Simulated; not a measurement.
# Al₂O₃, space group R3m: a band structure

With the program, Python API.

Typed at the interpreter:
```pycon
>>> import dft as az
>>> import numpy as np
>>> from pymatgen.core import Structure
>>> vectors = np.array([
...     [1.500843, 0.866512, 5.766714],
...     [-1.500843, 0.866512, 5.766714],
...     [0.0, -1.733025, 5.766714],
... ])
>>> xtal = (
...     az.Lattice.of(vectors)
...     .atom("Al", (0.807061, 0.807061, 0.807061))
...     .atom("Al", (0.30674, 0.30674, 0.30674))
...     .atom("O", (0.971827, 0.971827, 0.971827))
...     .atom("O", (0.417876, 0.417876, 0.417876))
...     .atom("O", (0.193495, 0.193495, 0.193495))
... )
>>> # vertices of the path, as fractions of the reciprocal vectors
>>> path = [
...     ("H_0", (0.5, -0.18172, 0.18172)),
...     ("L", (0.5, 0.0, 0.0)),
...     ("G", (0.0, 0.0, 0.0)),
...     ("S_0", (0.34086, -0.34086, 0.0)),
... ]
>>> calculation = xtal.calculation()
>>> calculation = calculation.kpoints(6, 6, 6, center="monkhorst-pack").functional("r2SCAN", dispersion="d4")
>>> calculation = calculation.mixing("broyden", preconditioner="resta")
>>> calculation = calculation.occupations("fixed").accuracy("low")
>>> calculation = calculation.band_structure([point for _, point in path], intervals=10).scf(extra_bands=6)
>>> outcome = calculation.run(threads=1)
DeckWarning: basis.ecutwfc = 500 eV, auto-derived from the records' recommended cutoffs: set by Al (their level for a meta-GGA)
>>> report = outcome.report
>>> report["n_kpoints"], report["n_symmetry_ops"], report["n_pw"]
(28, 6, 1167)
>>> n_atoms = len(report["lattice"]["sites"])
>>> print("F =", round(report["free_energy_ev"], 4), "eV for", n_atoms, "atoms")
F = -2795.2732 eV for 5 atoms
>>> print("E(sigma -> 0) =", round(report["energy_sigma0_ev"], 4), "eV, TS =", round(report["entropy_ts_ev"], 5), "eV")
E(sigma -> 0) = -2795.2732 eV, TS = 0.0 eV
>>> print("closed by", report["closed_by"], "after", report["n_iterations"], "iterations")
closed by deck_thresholds after 7 iterations
>>> final = Structure(outcome.lattice.cell_ang, [s.symbol for s in outcome.lattice.sites], [s.position_frac for s in outcome.lattice.sites])
>>> distances = np.array([n.nn_distance for shell in final.get_all_neighbors(6.0) for n in shell])
>>> values, counts = np.unique(distances.round(2), return_counts=True)
>>> print("distance (A)  neighbours per atom")
distance (A)  neighbours per atom
>>> for value, count in list(zip(values, counts))[:14]:
...     print(f"{value:10.2f} {count / len(final):10.2f}")
...
      1.73       1.20
      1.92       0.40
      1.96       1.60
      1.98       1.20
      2.56       1.20
      2.60       1.20
      2.61       1.20
      2.85       0.40
      3.00       6.00
      3.36       1.20
      3.37       1.20
      3.39       1.20
      3.47       1.20
      3.56       2.40
>>> bands = outcome.band_structure()
>>> fermi = bands.fermi_energy_ev
>>> print(f"zero of the bands: {fermi:.3f} eV, the Fermi level found on the SCF mesh")
zero of the bands: 7.378 eV, the Fermi level found on the SCF mesh
>>> levels = bands.channels[0].eigenvalues_ev - fermi
>>> filled = round(report["n_electrons"]) // 2
>>> valence, conduction = levels[:, filled - 1], levels[:, filled]
>>> print("k (fractions)              top valence  bottom conduction (eV)")
k (fractions)              top valence  bottom conduction (eV)
>>> for k, lo, hi in zip(bands.kpoints_frac, valence, conduction):
...     print(f"{k[0]:7.3f} {k[1]:7.3f} {k[2]:7.3f} {lo:12.3f} {hi:13.3f}")
...
  0.500  -0.182   0.182       -0.816         9.012
  0.500  -0.164   0.164       -0.873         9.025
  0.500  -0.145   0.145       -0.923         8.983
  0.500  -0.127   0.127       -0.960         8.885
  0.500  -0.109   0.109       -0.974         8.737
  0.500  -0.091   0.091       -0.962         8.552
  0.500  -0.073   0.073       -0.933         8.352
  0.500  -0.055   0.055       -0.897         8.162
  0.500  -0.036   0.036       -0.866         8.005
  0.500  -0.018   0.018       -0.845         7.902
  0.500   0.000  -0.000       -0.838         7.866
  0.450  -0.000  -0.000       -0.846         7.871
  0.400  -0.000  -0.000       -0.857         7.873
  0.350   0.000   0.000       -0.840         7.835
  0.300  -0.000  -0.000       -0.753         7.684
  0.250   0.000  -0.000       -0.592         7.353
  0.200   0.000   0.000       -0.399         6.855
  0.150   0.000   0.000       -0.213         6.275
  0.100  -0.000  -0.000       -0.061         5.723
  0.050   0.000   0.000        0.041         5.316
  0.000   0.000   0.000        0.078         5.163
  0.034  -0.034   0.000        0.030         5.370
  0.068  -0.068   0.000       -0.109         5.907
  0.102  -0.102   0.000       -0.319         6.610
  0.136  -0.136   0.000       -0.559         7.323
  0.170  -0.170   0.000       -0.785         7.915
  0.205  -0.205   0.000       -0.978         8.315
  0.239  -0.239   0.000       -1.113         8.579
  0.273  -0.273   0.000       -1.094         8.794
  0.307  -0.307   0.000       -0.956         8.967
  0.341  -0.341   0.000       -0.820         9.023
>>> print(f"on this path: least direct gap {np.min(conduction - valence):.3f} eV, least gap {conduction.min() - valence.max():.3f} eV")
on this path: least direct gap 5.086 eV, least gap 5.086 eV
```

Notes:
- The settings weren't tested for convergence.
- Semilocal gaps usually lie well under measured ones.
- With fixed filling the reported Fermi level is the top filled level among the k-points of the SCF.
- This mesh misses the zone centre, where many direct gaps lie, so the gap can be several times too large.
- The structure comes from a database of computed cells and needn't be a stable or known phase.
- Gaps and levels are Kohn-Sham values on a finite set of k-points.
- Warnings are shown shortened and without file and line.
- Processor time in the engine: 6.8 s on 1 thread of Intel(R) Xeon(R) Processor @ 2.30GHz (shared host), peak memory 0.54 GiB.
